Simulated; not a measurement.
MnRh: enthalpy against pressure

MnRh, Pm-3m, a = 3.024 Å. The structure is a COD entry; whether it is the stable form wasn't checked. The program: r2SCAN, PAW, 500 eV, Γ-centred 14×14×14 mesh on 2 atoms, Gaussian smearing 0.10 eV; collinear spin, largest moment 3.7 μB. Cell and atoms are relaxed at each pressure, and no other structure is tried, so the rows at high pressure may lie past a change of phase. y is the enthalpy over the state at zero pressure; there V0 = 13.823 Å³/atom. The pressures are the targets, met within 0.04 GPa.

```tsv
P (GPa)	y (eV/atom)
-2.0	-0.1735
0.0	0.0000
2.0	0.1716
5.0	0.4257
10.0	?
20.0	1.6479
40.0	3.1821
```

Task: Fit y = c1 P + c2 P² + c3 P³ to the other rows, say what c1 and c2 mean, and predict the missing value.

Result: Least squares on the rows shown. y = 0.086217 P − 0.00021569 P² + 1.2269×10⁻⁶ P³. Since dH/dP = V, c1 is V0: 0.086217 eV/GPa × 160.2 = 13.812 Å³ against 13.823; c2 = −V0/(2B0) gives B0 = 200 GPa, where a Birch–Murnaghan fit to the volumes of the same runs (not shown) gives 182 GPa: a cubic over this range folds the higher terms into c2. At P = 10.0 the fit asked for gives 0.8418 eV/atom. The run gave 0.8415 eV/atom, so the fit is 0.0003 eV/atom too high, a small miss on the scale of the series.

The state reached may not be the lowest one. Only parallel moments were tried here. The moments are parallel here; the real alloy orders antiferromagnetically, with another cell and stiffness.

Run times: 7 of the runs behind this (inputs of 2 atoms) took 93 s to 2.4 min of wall time each (median 1.9 min), on one thread of Arm Neoverse V1. Of these: r2SCAN cell relaxation, 2.4 min. Launch command: `dft run input.yaml --threads 1 --pin off --max-ram 2560MiB --backend cpu --events-out ev --progress --plain --runs-dir out`. The hosts were shared, so the times are rough. The program was a development build.
